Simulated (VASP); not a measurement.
Here is a VASP 6.6.1 calculation.

INCAR

```
SYSTEM = SiC
  ALGO = Normal
  EDIFF = 1E-6
  EDIFFG = -0.01
  ENCUT = 520
  GGA = PE
  IBRION = 2
  ISIF = 3
  ISMEAR = 0
  LASPH = .TRUE.
  LCHARG = .FALSE.
  LREAL = .FALSE.
  LWAVE = .FALSE.
  NELM = 120
  NSW = 90
  PREC = Accurate
  SIGMA = 0.1
```

The input KPOINTS:

```
k-points
0
G
  13 13 7
  0 0 0
```

Contents of POSCAR:

```
SiC
1.0
    3.0760000000      0.0000000000      0.0000000000
   -1.5380000000      2.6638941400      0.0000000000
    0.0000000000      0.0000000000      5.0480000000
Si C
2 2
Direct
    0.3333333300      0.6666666700      0.0000000000
    0.6666666700      0.3333333300      0.5000000000
    0.3333333300      0.6666666700      0.3850000000
    0.6666666700      0.3333333300      0.8850000000
```

Potentials or basis: VASP PAW PBE potentials, release 64 (Si, C).

The run is started by

```sh
$ cat potpaw_PBE.64/Si/POTCAR potpaw_PBE.64/C/POTCAR > POTCAR
$ mpirun -np 1 vasp_std > vasp.out
```

Task: Predict the relaxed cell.

Result: a = 3.092 Å, b = 3.092 Å, c = 5.074 Å, α = 90.00°, β = 90.00°, γ = 120.00°.

Task: Estimate the band gap on the k mesh.

Result: 2.39 eV, indirect (least direct gap 3.96 eV).

Task: Estimate the space group after relaxing (to 0.05 Å).

Result: P6_3mc (No. 186).

Task: What does it give for the relaxed volume?

Result: 10.50 Å³/atom.

Step by step:
| step | energy change (eV) | largest force (eV/Å) | pressure (GPa) | volume (Å³) |
| --- | --- | --- | --- | --- |
| 1 | 0.0000 | 0.7527 | 3.64 | 41.36 |
| 2 | -0.0031 | 0.6253 | -3.56 | 42.78 |
| 3 | -0.0397 | 0.0850 | -0.45 | 42.09 |
| 4 | -0.0427 | 0.0245 | 0.05 | 41.99 |
| 5 | -0.0428 | 0.0122 | 0.00 | 42.00 |
| 6 | -0.0428 | 0.0115 | 0.00 | 42.00 |
| 7 | -0.0428 | 0.0004 | 0.00 | 42.00 |

Caveat: an odd mesh through Γ misses points on the zone boundary, where band edges often lie. Zero-point motion and thermal expansion aren't in these numbers.

The PBE cell relaxation behind this (4 atoms in its input) needed 74 s (wall time) on one MPI rank of Intel Xeon 6975P-C (Granite Rapids). The host was shared with other jobs.
